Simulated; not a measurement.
CuO:

```
Cu O
1.0
     0.00000   -2.11656   -2.11656
    -2.11656    0.00000   -2.11656
     2.11656    2.11656   -4.23312
Cu O
2 2
Cartesian
  0.0233 -0.0336 -4.1419
  0.0233 2.0829 -6.2584
  -0.0233 0.0336 -6.4409
  -0.0233 0.0336 -2.2078
```

The cell comes from a database or a generator and needn't be the stable form of this composition.

Base run:

```yaml
Program: an electronic-structure code
Functional: r2SCAN
Potentials_or_basis: built-in PAW
Cutoff: 500 eV
Density_cutoff: 2000 eV
k_mesh: 10 × 10 × 6
Occupations: fermi-dirac, width 0.05 eV
Spin: no spin polarisation
```

Its results: band gap on the k mesh none (metal or under the smearing width); pressure -2.0 GPa; largest force 1.214 eV/Å.

Question: The run is repeated on the same cell with these changes: functional from r2SCAN to PBEsol; cutoff from 500 eV to 420 eV; density cutoff from 2000 eV to 1680 eV; hubbard terms from none to Cu d U = 4.5 eV; hubbard projectors from none to ortho-atomic (the default). What comes out?

Answer: Band gap on the k mesh none (metal or under the smearing width); pressure -1.4 GPa; largest force 1.247 eV/Å.

Several settings changed at once, so the effect can't be laid on one alone.

Caveats: the run has no spin polarisation; the PAW data sets come from PBE, with cores solved anew for the run's functional, which leaves a small shift of forces and pressure; forces of over 1 eV/Å show positions far from the minimum, so gaps and moduli don't describe the material at rest; semilocal functionals often make such compounds metallic where correlation or magnetic order opens a gap, which also shifts bond lengths (some runs); the density of states is complete only up to the lowest level of the last band computed (some runs); U without spin polarisation on a metal has little footing (some runs).

Not every run made on this cell is shown here.

Cost: of two timed runs behind this (inputs of 4 atoms), the shorter took 33 s of wall time and the longer 89 s, on 2 threads of Arm Neoverse V1 or Arm Neoverse V2. For example: PBEsol+U band structure, 33 s. Launch command: `dft run input.yaml --threads 2 --pin off --max-ram 5632MiB --backend cpu --events-out ev --progress --plain --runs-dir out`. The hosts were shared with other jobs. The program was a development build.
